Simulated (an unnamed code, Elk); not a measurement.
Field gradients at the nuclei of AgI

```yaml
crystal:
  lattice:
    - [4.58000, 0.00000, 0.00000]
    - [-2.29000, 3.96640, 0.00000]
    - [0.00000, 0.00000, 7.51000]
  atoms:
    - { symbol: Ag, position: [0.33333, 0.66667, 0.00000] }
    - { symbol: Ag, position: [0.66667, 0.33333, 0.50000] }
    - { symbol: I, position: [0.33333, 0.66667, 0.37500] }
    - { symbol: I, position: [0.66667, 0.33333, 0.87500] }
```

Atom numbers follow the list: Ag1, Ag2, I3, I4.

The cell is COD entry 1011050, as deposited and not checked against the literature; nothing was relaxed. It is an old determination, and later ones may differ.

Methods: DFT, PBE, all-electron PAW with datasets made for the crystal, scalar-relativistic (unnamed code); DFT, PBE, all-electron APW+lo, Dirac cores, scalar-relativistic bands (Elk 11.2.3 with local patches); DFT, PBE, PAW with the unnamed code's default frozen-core files, scalar-relativistic (unnamed code).

For the crystal-made all-electron datasets (AE datasets): a Γ-centred 8×8×4 k mesh, Fermi–Dirac smearing of 0.01 eV, cutoff 240 eV (chosen by the program for this cell), no spin polarisation. Elk uses a Γ-centred 6×6×3 k mesh, Fermi–Dirac smearing of 0.0136 eV, R·Kmax = 8 on the mean sphere radius, lmax = 10; the unnamed code's LAPW agrees with Elk's plain run of this crystal within 0.15 eV in the gap (where the two part, Elk's levels and gaps are left out). PAW takes a cutoff of 420 eV at this cell. The unnamed-code runs share mesh, smearing and spin set-up.

Spin–orbit coupling is left out, which moves gradients at and beside heavy atoms by some per cent and at worst by a factor of two.

Vzz is the principal value of largest size of the traceless field-gradient tensor, in 10²¹ V/m², and η = (Vxx − Vyy)/Vzz with |Vzz| ≥ |Vyy| ≥ |Vxx|.

(1) Give the field gradient at each independent site.

Results:

(1) 
| site | site symmetry | Vzz (η), AE datasets | Vzz (η), Elk | Vzz (η), PAW |
| --- | --- | --- | --- | --- |
| Ag1 | 3m. | 0.16 (η = 0.00) | 0.17 (η = 0.00) | 0.15 (η = 0.00) |
| I3 | 3m. | 0.40 (η = 0.00) | 0.40 (η = 0.00) | 0.39 (η = 0.00) |

Wall times with 4 atoms in the input: unnamed code (3 runs), 67 s to 4.2 min each on one thread of Arm Neoverse V1. Some hosts were shared, so the times are rough. The unnamed code was a development build.
